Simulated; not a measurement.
Structure: PI3 (P6_3) from a database of computed structures, at its r2SCAN+rVV10 minimum. Space group P6_3 (No. 173), hexagonal; a = 7.068 Å, c = 7.289 Å in the conventional setting, 39.42 Å³ an atom. Around P lie 3 I at 2.48 Å; around I lie 1 P at 2.48 Å.

```yaml
crystal:
  lattice:
    - [7.06814, 0.00000, 0.00000]
    - [-3.53407, 6.12118, 0.00000]
    - [0.00000, 0.00000, 7.28874]
  atoms:
    - { symbol: P, position: [0.66667, 0.33333, 0.64459] }
    - { symbol: P, position: [0.33333, 0.66667, 0.14459] }
    - { symbol: I, position: [0.33963, 0.31428, 0.50047] }
    - { symbol: I, position: [0.66037, 0.68572, 0.00047] }
    - { symbol: I, position: [0.31428, 0.97464, 0.00047] }
    - { symbol: I, position: [0.97464, 0.66037, 0.50047] }
    - { symbol: I, position: [0.68572, 0.02536, 0.50047] }
    - { symbol: I, position: [0.02536, 0.33963, 0.00047] }
```

3 runs of the program on this cell differ in the functional (and in the settings that go with it). Levels are in eV from each run's valence top; v1 is the last filled band, c1 the first empty one.

Run A, mean stress +0.7 GPa (compression positive):
```
point     v2     v1    c1    c2
    Γ  -0.22  -0.11  2.41  3.29
    M  -0.19  -0.05  2.24  2.55
    K  -0.10  -0.10  2.21  2.21
    A  -0.22  -0.22  2.57  2.57
    L  -0.21  -0.21  2.50  2.50
    H  -0.24  -0.24  2.44  2.44
```

Run B, mean stress +0.3 GPa (compression positive):
```
point     v2     v1    c1    c2
    Γ  -0.29  -0.08  3.67  4.66
    M  -0.21  -0.08  3.48  3.84
    K  -0.13  -0.13  3.46  3.46
    A  -0.27  -0.27  3.83  3.83
    L  -0.23  -0.23  3.80  3.80
    H  -0.28  -0.28  3.72  3.72
```

Run C, mean stress +1.3 GPa (compression positive):
```
point     v2     v1    c1    c2
    Γ  -0.19  -0.13  2.11  3.00
    M  -0.18  -0.04  1.96  2.30
    K  -0.09  -0.09  1.95  1.95
    A  -0.17  -0.17  2.29  2.29
    L  -0.20  -0.20  2.24  2.24
    H  -0.22  -0.22  2.19  2.19
```

Question: Match the runs to PBE, r2SCAN, PBE0.

Answer: A is r2SCAN, B is PBE0, C is PBE. In order of the gap: PBE 1.92, r2SCAN 2.19, PBE0 3.43 eV.

The values are computed, spin-unpolarised, and not measurements.

Spin-orbit coupling is left out, which matters wherever the heavy atoms make up the band edges.

The program warns that its thresholds are loose for a hybrid's stress.

The meshes of the hybrids are coarse, so their gaps aren't converged to the digits shown.

Timing: 5 timed runs behind this (inputs of 8 atoms) needed 36 s to 3.1 min of wall time each (median 82 s), on 4 threads of Arm Neoverse V1. For example: r2SCAN single point, 36 s; PBE band structure, 39 s; r2SCAN+rVV10 relaxation, 2.4 min; PBE0 single point, 3.1 min. Launch command: `dft run input.yaml --threads 4 --pin off --max-ram 5529MiB --backend cpu --events-out ev --progress --plain --runs-dir out`. Each time covers all that its run computed. The hosts were shared, so the times are rough. The program was a development build.
